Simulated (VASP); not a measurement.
# LiBr: GW0, energies updated in G on LDA, bands on a path

LiBr, Fm-3m (no. 225), 2 atoms in the cell. LDA, GW bands on a path; PAW potentials Br_GW, Li_GW (LDA set).

GW scheme: evGW0; Iterations: 3; Orbital cutoff (eV): 300; Response cutoff (eV): 160; Empty bands, in units of the plane waves under the response cutoff: 1; Frequency points: 96.

## Input

INCAR.step1:
```
SYSTEM = LiBr
ALGO     = Normal         ! electronic algorithm
EDIFF    = 1E-8           ! SCF threshold, eV
ENCUT    = 300            ! plane-wave cutoff, eV
GGA      = CA             ! functional
ISMEAR   = 0              ! smearing method
KPAR     = 4            
LASPH    = .TRUE.         ! aspherical terms in the spheres
LCHARG   = .FALSE.        ! write CHGCAR
LREAL    = .FALSE.        ! projectors in reciprocal space
LWAVE    = .TRUE.         ! write WAVECAR
NELM     = 150            ! most SCF steps
PREC     = Accurate       ! precision mode
SIGMA    = 0.05           ! smearing width, eV
```

INCAR.step2, as INCAR.step1 but for:
```
- ALGO = Normal
- NELM = 150
+ ALGO = Exact
+ ISTART = 1
+ LOPTICS = .TRUE.
+ NBANDS = 192
+ NELM = 1
```

INCAR.step3, as INCAR.step2 but for:
```
- ALGO = Exact
- EDIFF = 1E-8
- LOPTICS = .TRUE.
- LWAVE = .TRUE.
- NELM = 1
+ ALGO = EVGW0
+ ENCUTGW = 160
+ LWAVE = .FALSE.
+ NBANDSGW = 12
+ NELMGW = 3
+ NOMEGA = 96
+ OMEGAMAX = 20
+ PRECFOCK = Fast
```

KPOINTS:
```
k-points
0
Gamma
  6 6 6
```

KPOINTS_OPT:
```
path GXWKGLUWLK,UX
12
line-mode
reciprocal
 0.0000000000  0.0000000000  0.0000000000  G
 0.5000000000  0.0000000000  0.5000000000  X

 0.5000000000  0.0000000000  0.5000000000  X
 0.5000000000  0.2500000000  0.7500000000  W

 0.5000000000  0.2500000000  0.7500000000  W
 0.3750000000  0.3750000000  0.7500000000  K

 0.3750000000  0.3750000000  0.7500000000  K
 0.0000000000  0.0000000000  0.0000000000  G

 0.0000000000  0.0000000000  0.0000000000  G
 0.5000000000  0.5000000000  0.5000000000  L

 0.5000000000  0.5000000000  0.5000000000  L
 0.6250000000  0.2500000000  0.6250000000  U

 0.6250000000  0.2500000000  0.6250000000  U
 0.5000000000  0.2500000000  0.7500000000  W

 0.5000000000  0.2500000000  0.7500000000  W
 0.5000000000  0.5000000000  0.5000000000  L

 0.5000000000  0.5000000000  0.5000000000  L
 0.3750000000  0.3750000000  0.7500000000  K

 0.6250000000  0.2500000000  0.6250000000  U
 0.5000000000  0.0000000000  0.5000000000  X
```

POSCAR:
```
LiBr
1.0
    0.0000000000      2.7506500000      2.7506500000
    2.7506500000      0.0000000000      2.7506500000
    2.7506500000      2.7506500000      0.0000000000
Br Li
1 1
Direct
    0.5000000000      0.5000000000      0.5000000000
    0.0000000000      0.0000000000      0.0000000000
```

Commands (each step's output is kept before the next begins):
```
cat potpaw_LDA.64/Br_GW/POTCAR potpaw_LDA.64/Li_GW/POTCAR > POTCAR
cp INCAR.step1 INCAR
mpirun -np 4 vasp_std > vasp.out
rm KPOINTS_OPT
cp INCAR.step2 INCAR
mpirun -np 4 vasp_std > vasp.out
cp INCAR.step3 INCAR
mpirun -np 4 vasp_std > vasp.out
```

## Result

- Quasiparticle gap on the path (eV): 7.43
- Starting gap on the path (eV): 4.63
- Direct quasiparticle gap on the path (eV): 7.44
- Direct starting gap on the path (eV): 4.64
- Correction of the gap between the band edges on the mesh (eV): 2.80
- Shift of the valence top (eV): -1.70
- Shift of the conduction bottom (eV): 1.09

Band edges at the points of the path that lie on the mesh, from the valence top (eV):

| point | highest filled, start | highest filled, quasiparticle | lowest empty, start | lowest empty, quasiparticle |
|---|---|---|---|---|
| G | -0.01 | -0.01 | 4.63 | 7.43 |
| X | -1.17 | -1.28 | 6.05 | 8.84 |
| L | -0.27 | -0.32 | 5.34 | 8.16 |

The bands on the path are those of LDA moved by quasiparticle shifts. At path points that lie on the mesh the shifts are the computed ones, and between them they are interpolated.

Limits: the gap still moves in the last iteration.

VASP 6.6.1 took 411 s on 4 cores (Intel Xeon Platinum 8259CL @ 2.50GHz (Skylake/Cascade Lake)), a shared host.
